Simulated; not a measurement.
# TaSe$_{2}$: what symmetry allows forces and stress to be

```
CELL_PARAMETERS angstrom
3.58233 0.00000 0.00000
-1.79116 3.10239 0.00000
0.00000 0.00000 7.13186
ATOMIC_POSITIONS crystal
Ta 0.00000 0.00000 0.99803
Se 0.66667 0.33333 0.74908
Se 0.33333 0.66667 0.25289
```

All numbers below come from DFT PBE, scalar-relativistic, plane waves, PAW.

Settings: cutoff 420 eV, Γ-centred mesh 12×12×6 on the computed 3-atom cell, Gaussian smearing of 0.10 eV; no spin polarisation.

This distorted cell has space group P3m1, with 6 operations.

Question: Without a calculation: in which directions can each atom feel a force?

Answer: A force must be left unchanged by every operation that keeps its atom in place, so it lies in the space that those operations leave fixed. Atoms that the group maps onto each other feel forces of one size.
| atom | site symmetry | operations at the site | equivalent to atom | allowed force (Cartesian) |
| --- | --- | --- | --- | --- |
| Ta1 | 3m. | 6 | 1 | along (0.00, 0.00, 1.00) |
| Se2 | 3m. | 6 | 2 | along (0.00, 0.00, 1.00) |
| Se3 | 3m. | 6 | 3 | along (0.00, 0.00, 1.00) |

That leaves 3 independent force components of 9, tied by 1 condition that the forces sum to zero, so 2 remain. A relaxation in this cell that keeps the symmetry moves the atoms in these directions alone.

Question: And the stress tensor?

Answer: It must be invariant under the point group, which leaves 2 independent components: yz, xz, xy vanish; xx = yy.

Question: Do the computed values obey this?

Answer: Yes. Forces (eV/Å):
```
Ta1  0.000  0.000  0.302
Se2  0.000  0.000  1.762
Se3  0.000  0.000 -2.064
```

Stress (GPa, compression positive, xx yy zz yz xz xy): -8.47 -8.47 -13.97 0.00 0.00 0.00. The program imposes the same operations on density, forces and stress, so this confirms the analysis and is no independent test of the calculation.

Spin–orbit coupling is left out, which can shift energies with elements as heavy as these. The cell holds layers, and where no dispersion correction was added their binding is poorly described. Spin polarisation was left out, and a magnetic state may lie lower.

Cost: the PBE single point behind this (3 atoms in its input) needed 12 s on one thread (processor not recorded). The program was a development build.
